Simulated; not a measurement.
The system is VO2.

```xyz
6
Lattice="4.4788 0.0000 0.0000 0.0000 4.5295 0.0000 0.0000 0.0000 3.0375" Properties=species:S:1:pos:R:3 pbc="T T T"
V     2.2394    2.2648    0.0000
V     0.0000    0.0000    1.5188
O     3.5394    0.8682    0.0000
O     0.9393    3.6613    0.0000
O     3.1787    3.1329    1.5188
O     1.3000    1.3966    1.5188
```

The cell is a database's computed one.

```yaml
Program: an electronic-structure code
Task: relaxation of cell and atoms
Functional: revPBE
Dispersion: D4
Potentials_or_basis: built-in PAW
Cutoff: "420 eV (not typed: the program's choice for these potentials)"
k_mesh: 6 × 6 × 9
Occupations: fermi-dirac, width 0.05 eV
Spin: collinear spin, ferromagnetic start
Starting_moments: "[2.0, 2.0, 0.0, 0.0, 0.0, 0.0] μB"
```

At the start: volume 10.27 Å³/atom.

Question: Where does the relaxation end?

Answer: It ends after 9 steps and the volume is 9.71 Å³/atom (-5.5 %); space group P4_2/mnm (No. 136, to 0.05 Å); moment 2.00 μB per cell.

The path:
```tsv
step	energy change (eV)	largest force (eV/Å)	volume (Å³)
1	0.0000	0.2452	61.62
2	-0.2850	0.4890	59.53
3	-0.3611	0.1093	57.49
4	-0.3699	0.0695	58.17
5	-0.3710	0.0060	58.30
6	-0.3711	0.0006	58.30
7	-0.3640	0.0006	58.30
8	-0.3643	0.0002	58.25
9	-0.3640	0.0003	58.25
```

Final structure:
```yaml
crystal:
  lattice:
    - [4.53983, 0.00000, 0.00000]
    - [0.00000, 4.54172, 0.00000]
    - [0.00000, 0.00000, 2.82490]
  atoms:
    - { symbol: V, position: [0.50000, 0.50000, 0.00000] }
    - { symbol: V, position: [0.00000, 0.00000, 0.50000] }
    - { symbol: O, position: [0.79899, 0.20069, 0.00000] }
    - { symbol: O, position: [0.20101, 0.79931, 0.00000] }
    - { symbol: O, position: [0.70101, 0.70069, 0.50000] }
    - { symbol: O, position: [0.29899, 0.29931, 0.50000] }
```

Caveat: the plane-wave basis is chosen anew once the cell has moved, so the energies of steps on either side of that aren't comparable; the pressure holds a Pulay correction of +0.8 GPa for the finite cutoff; the PAW data sets come from PBE, with cores solved anew for the run's functional, which leaves a small shift of forces and pressure.

The revPBE+D4 cell relaxation behind this (6 atoms in its input) took 90 s of wall time on 2 threads of Intel Xeon Platinum 8175M (Skylake/Cascade Lake), with a peak memory of 0.6 GiB. Command: `dft run input.yaml --threads 2 --pin off --max-ram 5632MiB --backend cpu --events-out ev --progress --plain --runs-dir out`. The host was shared, and the program was a development build.
